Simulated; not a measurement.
Input for the program (plane-wave DFT, PAW):

```yaml
crystal:
  lattice:
    - [4.2146051106, 0.0, 0.0]
    - [-2.1073025553, 3.6499550927, 0.0]
    - [0.0, 0.0, 5.4732253791]
  atoms:
    - { symbol: Sn, position: [0.3333333333, 0.6666666667, 0.25] }
    - { symbol: Sn, position: [0.6666666667, 0.3333333333, 0.75] }
    - { symbol: Au, position: [0.0, 0.0, 0.0] }
    - { symbol: Au, position: [0.0, 0.0, 0.5] }
basis:
  ecutwfc: 420
kpoints:
  mp_grid: { grid: [12, 12, 8] }
hamiltonian:
  xc: pbe
scf:
  occupations: { method: gaussian, width: 0.1 }
output:
  forces: true
  stress: true
  eigenvalues: true
relax:
  adjacent_minimum: "off"
  f_tol: 0.01
  max_steps: 30
  cell: { stress_tol: 0.1, fix: [volume] }
```

Run as
```bash
dft run input.yaml --threads 1 --pin off --max-ram 2560MiB --backend cpu --events-out ev --progress --plain --runs-dir out
```

Theory: DFT PBE, scalar-relativistic, plane waves, PAW.

Abridged output (final results; tables in files aren't shown):

```
SCF 3 converged in 4 iterations: F = -38347.419762 eV  dr2 = 2.12e-11
SCF converged after 4 iterations
Free energy (F): -38347.419762 eV
Harris-Foulkes:  -38347.419762 eV  (|F-HF|=2.18e-11)
Internal energy: -38347.411964 eV  (E = F + TS)
E sigma→0 (E₀):  -38347.415863 eV
Entropy (-TS):   -0.007798 eV (-1.950 meV/atom)
Fermi energy:    15.907858 eV
--- Per-component energies (eV) ---
  E_band       = -670.125528
  E_kinetic    = 1589.694484
  E_local      = -6003.076849  (includes V_loc(G=0)·N_el)
  E_nonlocal   = 80.251565
  E_hartree    = 2923.401783
  E_xc         = -1224.916945
  E_vxc        = -748.007842  (∫ρ·V_xc dr)
  E_paw        = -27687.187536  (= ΣΔE_a)
  E_vpaw       = -1435.793292  (= ΣTr[D̂ρ^β])
  E_aug_tail   = 0.002746  (compensation charges beyond the density's cutoff)
  E_ewald      = -8025.581211
  E_smearing   = -0.007798  (= −TS)
--- Forces (eV/Å), atoms counted from 1 ---
  atom   1  Sn     0.00000000     0.00000000     0.00000000
  atom   2  Sn     0.00000000     0.00000000     0.00000000
  atom   3  Au     0.00000000     0.00000000     0.00000000
  atom   4  Au     0.00000000     0.00000000     0.00000000
--- Stress (GPa, compression-positive) ---
       13.052809       0.000000       0.000000
        0.000000      13.052809       0.000000
        0.000000       0.000000      12.972613
  P = ⅓ Tr σ = 13.0261 GPa (130.261 kbar)
--- Band table (eV; the first three rows and the last of 95) ---
  k-point 0: bands = ["-90.7597", "-90.7509", "-42.3296", "-42.1934", "-42.1934", "-42.1743", "-42.1743", "-42.1205", "-5.9057", "-5.9057", "-5.8860", "-5.8860", "-5.8745", "-5.8745", "-5.8539", "-5.8354", "-5.8252", "-5.8252", "4.2862", "8.7017", "9.1049", "9.1193", "9.1744", "9.1744", "10.0536", "10.0536", "10.7710", "10.7710", "11.7667", "11.7667", "14.8282", "16.7945", "16.7945", "18.9065", "19.5113", "19.5113", "19.5644", "20.1492", "21.8420", "21.8420"]
  k-point 1: bands = ["-90.7594", "-90.7512", "-42.3217", "-42.1927", "-42.1927", "-42.1751", "-42.1751", "-42.1285", "-5.9045", "-5.9045", "-5.8865", "-5.8865", "-5.8731", "-5.8731", "-5.8530", "-5.8360", "-5.8274", "-5.8274", "4.3766", "8.1557", "8.8038", "9.2329", "9.2329", "9.9849", "10.0932", "10.0932", "10.7168", "10.7168", "11.6434", "11.6434", "14.7410", "16.9702", "16.9702", "19.0937", "19.1077", "19.4771", "19.4771", "20.3527", "21.8113", "21.8113"]
  k-point 2: bands = ["-90.7584", "-90.7522", "-42.2992", "-42.1906", "-42.1906", "-42.1771", "-42.1771", "-42.1514", "-5.9013", "-5.9013", "-5.8879", "-5.8879", "-5.8689", "-5.8689", "-5.8507", "-5.8377", "-5.8336", "-5.8336", "4.6443", "7.2310", "9.1006", "9.4030", "9.4030", "10.2100", "10.2100", "10.5346", "10.5576", "10.5576", "11.3384", "11.3384", "14.7253", "17.4296", "17.4296", "18.1922", "19.3530", "19.3530", "19.6398", "20.5950", "21.7505", "21.7505"]
  k-point 94: bands = ["-90.7553", "-90.7553", "-42.2255", "-42.2255", "-42.1846", "-42.1846", "-42.1844", "-42.1844", "-5.8804", "-5.8804", "-5.8706", "-5.8706", "-5.8697", "-5.8697", "-5.8694", "-5.8694", "-5.8185", "-5.8185", "7.3189", "7.3189", "9.6342", "9.6342", "9.8845", "9.8845", "10.2729", "10.2729", "10.7485", "10.7485", "10.8569", "10.8569", "12.5026", "12.5026", "13.3902", "13.3902", "21.0971", "21.0971", "22.0924", "22.0924", "22.9514", "22.9514"]
--- Relaxed structure (2 steps of the walk, 2 accepted, 1 SCFs on fresh bases) ---
  F+E_penalty+E_count = -38347.41976233 eV   max|allowed force component| = 2.168e-17 eV/Å   (the final SCF, on the basis selected at the relaxed cell)
  cell:  # Å, volume = 84.1953 Å³
    - [4.21034035, 0.0, 0.0]
    - [-2.10517017, 3.64626170, 0.0]
    - [0.0, 0.0, 5.48431891]
  atoms:
    - { symbol: Sn, position: [0.33333333, 0.66666666, 0.25] }
    - { symbol: Sn, position: [0.66666666, 0.33333333, 0.74999999] }
    - { symbol: Au, position: [0.0, 0.0, 0.0] }
    - { symbol: Au, position: [0.0, 0.0, 0.5] }
```

The relaxation met its thresholds.

The run took 20 s on 1 thread of Intel(R) Xeon(R) 6975P-C (Granite Rapids), on a shared host, peak memory 0.59 GiB.

Spin–orbit coupling is left out, which can shift energies with elements as heavy as these.